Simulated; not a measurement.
CsH under changes of volume

One of the cells (32.401 Å³/atom); the others are scaled copies at fixed shape and fractional positions:

```
CELL_PARAMETERS angstrom
0.00000 3.18800 3.18800
3.18800 0.00000 3.18800
3.18800 3.18800 0.00000
ATOMIC_POSITIONS crystal
Cs 0.00000 0.00000 0.00000
H 0.50000 0.50000 0.50000
```

* Program: an electronic-structure code
* Functional: PBEsol
* Potentials or basis: all-electron LAPW, scalar-relativistic
* Cutoff: 108 eV (chosen from the basis error)
* Basis error allowed: 0.0005 eV/atom
* k mesh: 7 × 7 × 7
* Occupations: fermi-dirac, width 0.05 eV
* Spin: no spin polarisation

```tsv
volume (Å³/atom)	energy over the lowest point (meV/atom)	pressure (GPa)	gap on the mesh (eV)
30.457	0.00	0.0	2.34
31.105	0.26	-0.2	2.36
31.753	1.32	-0.4	2.39
32.401	3.11	-0.5	2.41
33.049	5.54	-0.7	2.43
33.697	?	?	?
34.345	12.12	-0.9	2.46
```

Problem. What does the run at 33.697 Å³/atom give?

Solution. Energy over the lowest point 8.56 meV/atom; pressure -0.8 GPa; gap on the mesh 2.44 eV.

Worked out: A Birch-Murnaghan fit of order 3 (a polynomial in V^(-2/3)) to the other rows has its minimum at 30.58 Å³/atom with B0 = V·E''(V) = 10.2 GPa and B' = 3.9. It gives 8.57 meV/atom at 33.697 Å³/atom, against the run's 8.56, and -dE/dV = -0.8 GPa, against -0.8. A straight line through the other rows of the gap, of slope 1.02 eV per unit of ln V (its deformation potential), gives 2.45 eV, against the run's 2.44.

Energies are extrapolated to zero smearing.

Caveats: spin-orbit coupling is left out, which moves the levels of the heavy elements; an odd mesh through Γ misses points on the zone boundary, where band edges often lie.

The runs don't all hold the same shells in valence.

Cost: 7 timed runs behind this (PBEsol single point; inputs of 2 atoms) needed 2.7 to 2.8 s of wall time each (median 2.8 s), on one thread of Arm Neoverse V1. Launch command: `dft run input.yaml --threads 1 --pin off --max-ram 3072MiB --backend cpu --events-out ev --progress --plain --runs-dir out`. The hosts were shared, so the times are rough. The program was a development build.
